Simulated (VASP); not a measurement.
# Cu3Sb under changes of volume

One of the cells (15.385 Å³/atom); the others are scaled copies at fixed shape and fractional positions:

```
Sb Cu
1.0
     0.00000    3.13357    3.13357
     3.13357    0.00000    3.13357
     3.13357    3.13357    0.00000
Sb Cu
1 3
Direct
  0.00000 0.00000 0.00000
  0.75000 0.75000 0.75000
  0.25000 0.25000 0.25000
  0.50000 0.50000 0.50000
```

The cell comes from a database or a generator and needn't be the stable form of this composition.

| Quantity | Value |
| --- | --- |
| Program | VASP 6.6.1 |
| Functional | PBE |
| Potentials or basis | VASP PAW PBE potentials, release 64 (Sb, Cu) |
| Cutoff | 520 eV |
| k mesh | 7 × 7 × 7 |
| Occupations | fermi-dirac, width 0.05 eV |
| Spin | no spin polarisation |

```csv
volume (Å³/atom),energy over the lowest point (meV/atom),pressure (GPa)
14.178,30.42,9.1
14.480,15.81,6.3
14.781,?,?
15.385,0.00,-0.5
15.686,2.47,-2.2
15.988,8.14,-3.8
```

Problem. What does the run at 14.781 Å³/atom give?

Solution. Energy over the lowest point 6.20 meV/atom; pressure 3.8 GPa.

Worked out: A Birch-Murnaghan fit of order 3 (a polynomial in V^(-2/3)) to the other rows has its minimum at 15.32 Å³/atom with B0 = V·E''(V) = 99 GPa and B' = 4.7. It gives 6.24 meV/atom at 14.781 Å³/atom, against the run's 6.20, and -dE/dV = 3.9 GPa, against 3.8.

Energies are extrapolated to zero smearing.

Run times: 6 timed runs behind this (PBE equation of state; inputs of 4 atoms) took 39 to 72 s of wall time each (median 66 s), on one MPI rank of AMD EPYC 7R43 (Zen 3). Launch command: `mpirun -np 1 vasp_std > vasp.out`. The hosts were shared with other jobs, which can slow a run.
